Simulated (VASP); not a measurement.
# Ca8HF15 (a cell with a defect) (Fluorite) in VASP: a series of runs

Aim: see how the results for Ca8HF15 (a cell with a defect) (Fluorite) move with the level of theory and the settings. Levels: PBE, r2SCAN. Tasks: electric field gradients.

Everything below comes from runs of VASP 6.6.1. Logs are shortened: lines on timing, memory, paths and dates and some standing lists are left out, and cuts for length are marked.

### Step 1. The crystal as given

The cell holds a defect, 24 atoms: a = 7.724 Å, b = 7.724 Å, c = 7.724 Å, α = 60.00°, β = 60.00°, γ = 60.00°.

### Step 2. Electric field gradients, PBE

INCAR

```
PREC = Accurate ; ENCUT = 520
EDIFF = 1E-8 ; ISMEAR = -1
SIGMA = 0.01 ; LREAL = Auto
LASPH = True ; NELM = 100
ALGO = Fast ; ISIF = 2
LWAVE = False ; LCHARG = False
GGA = PE ; LEFG = True
NBANDS = 111
```

KPOINTS

```
regular mesh
0
Gamma
  3 3 3
```

POSCAR

```
Ca8HF15
1.0
    0.0000000000      5.4620000000      5.4620000000
    5.4620000000      0.0000000000      5.4620000000
    5.4620000000      5.4620000000      0.0000000000
Ca H F
8 1 15
Direct
    0.0000000000      0.0000000000      0.0000000000
    0.0000000000      0.0000000000      0.5000000000
    0.0000000000      0.5000000000      0.0000000000
    0.0000000000      0.5000000000      0.5000000000
    0.5000000000      0.0000000000      0.0000000000
    0.5000000000      0.0000000000      0.5000000000
    0.5000000000      0.5000000000      0.0000000000
    0.5000000000      0.5000000000      0.5000000000
    0.1250000000      0.1250000000      0.1250000000
    0.1250000000      0.1250000000      0.6250000000
    0.1250000000      0.6250000000      0.1250000000
    0.1250000000      0.6250000000      0.6250000000
    0.6250000000      0.1250000000      0.1250000000
    0.6250000000      0.1250000000      0.6250000000
    0.6250000000      0.6250000000      0.1250000000
    0.6250000000      0.6250000000      0.6250000000
    0.3750000000      0.3750000000      0.3750000000
    0.3750000000      0.3750000000      0.8750000000
    0.3750000000      0.8750000000      0.3750000000
    0.3750000000      0.8750000000      0.8750000000
    0.8750000000      0.3750000000      0.3750000000
    0.8750000000      0.3750000000      0.8750000000
    0.8750000000      0.8750000000      0.3750000000
    0.8750000000      0.8750000000      0.8750000000
```

Potentials or basis: VASP PAW PBE potentials, release 64 (Ca_sv, H, F).

Launch:

```
> cat potpaw_PBE.64/Ca_sv/POTCAR potpaw_PBE.64/H/POTCAR potpaw_PBE.64/F/POTCAR > POTCAR
> mpirun -np 1 vasp_std > vasp.out
```

OUTCAR:

```text
PREC = Accurate
   ENCUT = 520
   EDIFF = 1E-8
   ISMEAR = -1
   LREAL = Auto
   LASPH = True
   NELM = 100
   ISIF = 2
   GGA = PE

 ion  position               nearest neighbor table
   1  0.000  0.000  0.000-  10 2.37  11 2.37  13 2.37  20 2.37  22 2.37  23 2.37  24 2.37
   2  0.000  0.000  0.500-  10 2.37  12 2.37  14 2.37  19 2.37  21 2.37  23 2.37  24 2.37
   3  0.000  0.500  0.000-  11 2.37  12 2.37  15 2.37  18 2.37  21 2.37  22 2.37  24 2.37
   4  0.000  0.500  0.500-  10 2.37  11 2.37  12 2.37  16 2.37  17 2.37  21 2.37  22 2.37  23 2.37

   5  0.500  0.000  0.000-  13 2.37  14 2.37  15 2.37  18 2.37  19 2.37  20 2.37  24 2.37
   6  0.500  0.000  0.500-  10 2.37  13 2.37  14 2.37  16 2.37  17 2.37  19 2.37  20 2.37  23 2.37

   7  0.500  0.500  0.000-  11 2.37  13 2.37  15 2.37  16 2.37  17 2.37  18 2.37  20 2.37  22 2.37

   8  0.500  0.500  0.500-  12 2.37  14 2.37  15 2.37  16 2.37  17 2.37  18 2.37  19 2.37  21 2.37

   9  0.125  0.125  0.125-
  10  0.125  0.125  0.625-   1 2.37   2 2.37   4 2.37   6 2.37
  11  0.125  0.625  0.125-   1 2.37   3 2.37   4 2.37   7 2.37
  12  0.125  0.625  0.625-   2 2.37   3 2.37   4 2.37   8 2.37
  13  0.625  0.125  0.125-   1 2.37   5 2.37   6 2.37   7 2.37
  14  0.625  0.125  0.625-   2 2.37   5 2.37   6 2.37   8 2.37
  15  0.625  0.625  0.125-   3 2.37   5 2.37   7 2.37   8 2.37
  16  0.625  0.625  0.625-   4 2.37   6 2.37   7 2.37   8 2.37
  17  0.375  0.375  0.375-   4 2.37   6 2.37   7 2.37   8 2.37
  18  0.375  0.375  0.875-   3 2.37   5 2.37   7 2.37   8 2.37
  19  0.375  0.875  0.375-   2 2.37   5 2.37   6 2.37   8 2.37
  20  0.375  0.875  0.875-   1 2.37   5 2.37   6 2.37   7 2.37
  21  0.875  0.375  0.375-   2 2.37   3 2.37   4 2.37   8 2.37
  22  0.875  0.375  0.875-   1 2.37   3 2.37   4 2.37   7 2.37
  23  0.875  0.875  0.375-   1 2.37   2 2.37   4 2.37   6 2.37
  24  0.875  0.875  0.875-   1 2.37   2 2.37   3 2.37   5 2.37

  LATTYP: Found a face centered cubic cell.
 ALAT       =    10.9240000000

  Lattice vectors:

 A1 = (   0.0000000000,   5.4620000000,   5.4620000000)
 A2 = (   5.4620000000,   0.0000000000,   5.4620000000)
 A3 = (   5.4620000000,   5.4620000000,   0.0000000000)

Analysis of symmetry for initial positions (statically):
=====================================================================
 Subroutine PRICEL returns:
 Original cell was already a primitive cell.

 Routine SETGRP: Setting up the symmetry group for a
 face centered cubic supercell.

[... 638 lines left out ...]
  -------------------------------------------------------------------------------------
  Total        4.6068251      4.6068251      4.6068251     -0.0000000     -0.0000000     -0.0000000
  in kB       22.6478625     22.6478625     22.6478625     -0.0000000     -0.0000000     -0.0000000
  external PRESSURE =      22.6478625 kB  Pullay stress =       0.0000000 kB

 VOLUME and BASIS-vectors are now :
 -----------------------------------------------------------------------------
  energy-cutoff  :      520.00
  volume of cell :      325.90
      direct lattice vectors                 reciprocal lattice vectors
     0.000000000  5.462000000  5.462000000    -0.091541560  0.091541560  0.091541560
     5.462000000  0.000000000  5.462000000     0.091541560 -0.091541560  0.091541560
     5.462000000  5.462000000  0.000000000     0.091541560  0.091541560 -0.091541560

 POSITION                                       TOTAL-FORCE (eV/Angst)
 -----------------------------------------------------------------------------------
      0.00000      0.00000      0.00000         0.029469      0.029469      0.029469
      2.73100      2.73100      0.00000        -0.029469     -0.029469      0.029469
      2.73100      0.00000      2.73100        -0.029469      0.029469     -0.029469
      5.46200      2.73100      2.73100        -0.016206      0.016206      0.016206
      0.00000      2.73100      2.73100         0.029469     -0.029469     -0.029469
      2.73100      5.46200      2.73100         0.016206     -0.016206      0.016206
[... 16 lines left out ...]
      6.82750      6.82750      9.55850        -0.000000     -0.000000      0.075881
      9.55850      9.55850      9.55850        -0.000000     -0.000000     -0.000000
 -----------------------------------------------------------------------------------
    total drift:                               -0.000000     -0.000000     -0.000000

  FREE ENERGIE OF THE ION-ELECTRON SYSTEM (eV)
  ---------------------------------------------------
  free  energy   TOTEN  =      -135.1256175836 eV

  energy  without entropy=     -135.1256175836  energy(sigma->0) =     -135.12561758

 Electric field gradients (V/A^2)
---------------------------------------------------------------------
 ion       V_xx      V_yy      V_zz      V_xy      V_xz      V_yz
---------------------------------------------------------------------
   1      -0.000     0.000    -0.000     1.905     1.905     1.905
   2       0.000     0.000    -0.000     1.905    -1.905    -1.905
   3       0.000    -0.000     0.000    -1.905     1.905    -1.905
   4      -0.000     0.000     0.000    -0.029    -0.029     0.028
   5      -0.000     0.000     0.000    -1.905    -1.905     1.905
   6       0.000    -0.000     0.000    -0.029     0.028    -0.029
[... 16 lines left out ...]
  23      -1.436    -1.436     2.871    -0.712    -0.002    -0.002
  24       0.000    -0.000    -0.000    -0.002    -0.002    -0.002
---------------------------------------------------------------------

 Electric field gradients after diagonalization (V/A^2)
 (convention: |V_zz| > |V_xx| > |V_yy|)
----------------------------------------------------------------------
 ion       V_xx      V_yy      V_zz     asymmetry (V_yy - V_xx)/ V_zz
----------------------------------------------------------------------
   1      -1.905    -1.905     3.809       0.000
   2      -1.906    -1.905     3.810       0.000
   3      -1.906    -1.905     3.810       0.000
   4      -0.029    -0.028     0.057       0.014
   5      -1.906    -1.905     3.810       0.000
   6      -0.029    -0.028     0.057       0.014
[... 16 lines left out ...]
  23      -2.148    -0.723     2.871       0.496
  24       0.002     0.002    -0.004       0.000
----------------------------------------------------------------------

           NMR quadrupolar parameters

 Cq : quadrupolar parameter    Cq=e*Q*V_zz/h
 eta: asymmetry parameters     (V_yy - V_xx)/ V_zz
 Q  : nuclear electric quadrupole moment in mb (millibarn)
----------------------------------------------------------------------
 ion       Cq(MHz)       eta       Q (mb)
----------------------------------------------------------------------
   1       0.009       0.000       1.000
   2       0.009       0.000       1.000
   3       0.009       0.000       1.000
   4       0.000       0.014       1.000
   5       0.009       0.000       1.000
   6       0.000       0.014       1.000
[... 16 lines left out ...]
  23       0.007       0.496       1.000
  24      -0.000       0.000       1.000
----------------------------------------------------------------------
```

Run time: 28 min. Hardware: 1 thread of Intel Xeon Platinum 8488C (Sapphire Rapids), shared host; peak memory 0.55 GiB.

What came out:

```yaml
Free_energy: -135.1256 eV
Pressure: 2.3 GPa
Largest_force: 0.076 eV/Å
Band_gap_on_the_k_mesh: 5.56 eV, indirect (least direct gap 5.66 eV)
```

Forces in eV/Å, atoms in the order of the input:
```
Ca   0.029  0.029  0.029
Ca  -0.029 -0.029  0.029
Ca  -0.029  0.029 -0.029
Ca  -0.016  0.016  0.016
Ca   0.029 -0.029 -0.029
Ca   0.016 -0.016  0.016
Ca   0.016  0.016 -0.016
Ca  -0.016 -0.016 -0.016
H    0.000  0.000  0.000
F    0.000  0.000  0.000
F    0.000  0.000  0.000
F    0.000  0.000  0.000
F    0.000  0.000  0.000
F    0.000  0.000  0.000
F    0.000  0.000  0.000
F    0.000  0.000  0.000
F    0.000  0.000  0.000
F    0.000  0.000 -0.076
F    0.000 -0.076  0.000
F    0.076  0.000  0.000
F   -0.076  0.000  0.000
F    0.000  0.076  0.000
F    0.000  0.000  0.076
F    0.000  0.000  0.000
```

Levels at points of the mesh, in eV from the valence-band top:
```csv
k point,band 91,band 92,band 93,band 94,band 95,band 96
"(0.00, 0.00, 0.00)",-2.12,-2.12,-0.10,5.56,5.84,5.84
```

Electric field gradients, principal values (V/Å²):
```
atom     Vxx     Vyy     Vzz
1 Ca  -1.905  -1.905   3.809
2 Ca  -1.905  -1.906   3.810
3 Ca  -1.905  -1.906   3.810
4 Ca  -0.028  -0.029   0.057
5 Ca  -1.905  -1.906   3.810
6 Ca  -0.028  -0.029   0.057
7 Ca  -0.028  -0.029   0.057
8 Ca  -0.028  -0.028   0.056
 9 H   0.000   0.000   0.000
10 F   0.103   0.240  -0.343
11 F   0.103   0.240  -0.343
12 F   0.102   0.235  -0.337
13 F   0.103   0.240  -0.343
14 F   0.102   0.235  -0.337
15 F   0.102   0.235  -0.337
16 F   0.002   0.002  -0.004
17 F   0.002   0.002  -0.004
18 F  -0.727  -2.144   2.871
19 F  -0.727  -2.144   2.871
20 F  -0.723  -2.148   2.871
21 F  -0.727  -2.144   2.871
22 F  -0.723  -2.148   2.871
23 F  -0.723  -2.148   2.871
24 F   0.002   0.002  -0.004
```

(Continued in part 2 of 2.)
